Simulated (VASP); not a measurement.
YbNi2:

```
Yb Ni
1.0
     0.00000    3.54950    3.54950
     3.54950    0.00000    3.54950
     3.54950    3.54950    0.00000
Yb Ni
2 4
Direct
  0.75000 0.75000 0.75000
  0.50000 0.50000 0.50000
  0.12500 0.62500 0.12500
  0.12500 0.12500 0.62500
  0.62500 0.12500 0.12500
  0.12500 0.12500 0.12500
```

```yaml
Program: VASP 6.6.1
Task: relaxation of cell and atoms
Functional: PBE
Potentials_or_basis: VASP PAW PBE potentials, release 64 (Yb_2, Ni), 4f in core
Cutoff: 600 eV
k_mesh: 7 × 7 × 7
Occupations: fermi-dirac, width 0.05 eV
Spin: collinear spin, ferromagnetic start
Starting_moments: "[1.0, 1.0, 1.0, 1.0, 1.0, 1.0] μB"
```

At the start: pressure -2.1 GPa; volume 14.91 Å³/atom.

Question: Where does the relaxation end?

Answer: Over 3 steps the energy falls by 2.2 meV/atom and the volume is 14.58 Å³/atom (-2.2 %); space group Fd-3m (No. 227, to 0.05 Å); moment 0.00 μB per cell.

The path:
```tsv
step	energy change (eV)	largest force (eV/Å)	pressure (GPa)	volume (Å³)
1	0.0000	0.0000	-2.08	89.44
2	-0.0121	0.0000	0.66	86.96
3	-0.0130	0.0000	-0.06	87.49
```

Final structure:
```
CELL_PARAMETERS angstrom
0.00000 3.52351 3.52351
3.52351 0.00000 3.52351
3.52351 3.52351 0.00000
ATOMIC_POSITIONS crystal
Yb 0.75000 0.75000 0.75000
Yb 0.50000 0.50000 0.50000
Ni 0.12500 0.62500 0.12500
Ni 0.12500 0.12500 0.62500
Ni 0.62500 0.12500 0.12500
Ni 0.12500 0.12500 0.12500
```

Run time: the PBE cell relaxation behind this (6 atoms in its input) needed 3.8 min (wall time) on one MPI rank of Intel Xeon 6975P-C (Granite Rapids). Launch command: `mpirun -np 1 vasp_std > vasp.out`. The host was shared, so the time is rough.
